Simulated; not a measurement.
## Response of Fe to small distortions

```yaml
crystal:
  lattice:
    - [2.43416, 0.00000, 0.00000]
    - [-1.21708, 2.10804, 0.00000]
    - [0.00000, 0.00000, 3.84193]
  atoms:
    - { symbol: Fe, position: [0.33333, 0.66667, 0.25000] }
    - { symbol: Fe, position: [0.66667, 0.33333, 0.75000] }
```

Atom numbers follow the list: Fe1, Fe2.

The conventional cell has a = 2.434 Å, b = 2.434 Å, c = 3.842 Å, α = 90.00°, β = 90.00°, γ = 120.00°. Around Fe (atom 1) lie 12 Fe at 2.38 to 2.43 Å.

The cell is the one relaxed in the Materials Project (mp-136), not relaxed further here; entries there can be hypothetical.

Spin polarisation is left out, and whether a magnetic state lies lower isn't shown here.

Computed with an electronic-structure code, DFT, PBEsol, PAW with the program's default frozen-core files, scalar-relativistic.

Numerical set-up: a Γ-centred 17×17×10 k mesh, Fermi–Dirac smearing of 0.08 eV, cutoff 420 eV, no spin polarisation; the PAW files were made with PBE, and the program remakes their frozen cores for this functional.

The unchanged cell is at -1.17 GPa.

In a metal, stresses and small energies carry noise from the k mesh.

x, y and z are the Cartesian axes of the cell as listed; fractional coordinates follow a strain, and an engineering shear is twice the off-diagonal strain component.

Task: One change gave: energy change +7.0 meV/atom; stress change (xx, yy, zz, yz, xz, xy) 0.24, 0.35, 0.39, -3.64, -3.64, -4.11 GPa, compression positive; change of the force on Fe2 (0.040, -0.001, -0.009) eV/Å. Which change was it?
A. equal xy, yz and zx engineering shear strains of +2 %
B. equal xy, yz and zx engineering shear strains of +3 %
C. equal xy, yz and zx engineering shear strains of -2 %
D. equal xy, yz and zx engineering shear strains of +1 %
E. equal xy, yz and zx engineering shear strains of -1 %
F. equal xy, yz and zx engineering shear strains of -3 %

Result: A. For equal xy, yz and zx engineering shear strains of -3 %: energy change +16.2 meV/atom; stress change (xx, yy, zz, yz, xz, xy) 0.54, 0.82, 0.91, 5.57, 5.56, 6.30 GPa, compression positive; change of the force on Fe1 (0.111, 0.003, 0.022) eV/Å. For equal xy, yz and zx engineering shear strains of -1 %: energy change +1.8 meV/atom; stress change (xx, yy, zz, yz, xz, xy) 0.06, 0.09, 0.10, 1.85, 1.85, 2.09 GPa, compression positive; change of the force on Fe1 (0.030, 0.000, 0.002) eV/Å. For equal xy, yz and zx engineering shear strains of -2 %: energy change +7.2 meV/atom; stress change (xx, yy, zz, yz, xz, xy) 0.24, 0.36, 0.40, 3.72, 3.71, 4.20 GPa, compression positive; change of the force on Fe1 (0.067, 0.001, 0.010) eV/Å. For equal xy, yz and zx engineering shear strains of +1 %: energy change +1.8 meV/atom; stress change (xx, yy, zz, yz, xz, xy) 0.06, 0.09, 0.10, -1.83, -1.83, -2.07 GPa, compression positive; change of the force on Fe2 (0.023, 0.000, -0.002) eV/Å. For equal xy, yz and zx engineering shear strains of +3 %: energy change +15.6 meV/atom; stress change (xx, yy, zz, yz, xz, xy) 0.53, 0.79, 0.89, -5.40, -5.39, -6.13 GPa, compression positive; change of the force on Fe2 (0.051, -0.002, -0.020) eV/Å.

Time and hardware: 7 timed runs behind this (inputs of 2 atoms) took 13 to 38 s of wall time each (median 27 s), on one thread of Intel Xeon 6975P-C (Granite Rapids) or Intel Xeon Platinum 8488C (Sapphire Rapids). Launch command: `dft run input.yaml --threads 1 --pin off --max-ram 3072MiB --backend cpu --events-out ev --progress --plain --runs-dir out`. The hosts were shared, and the program was a development build.
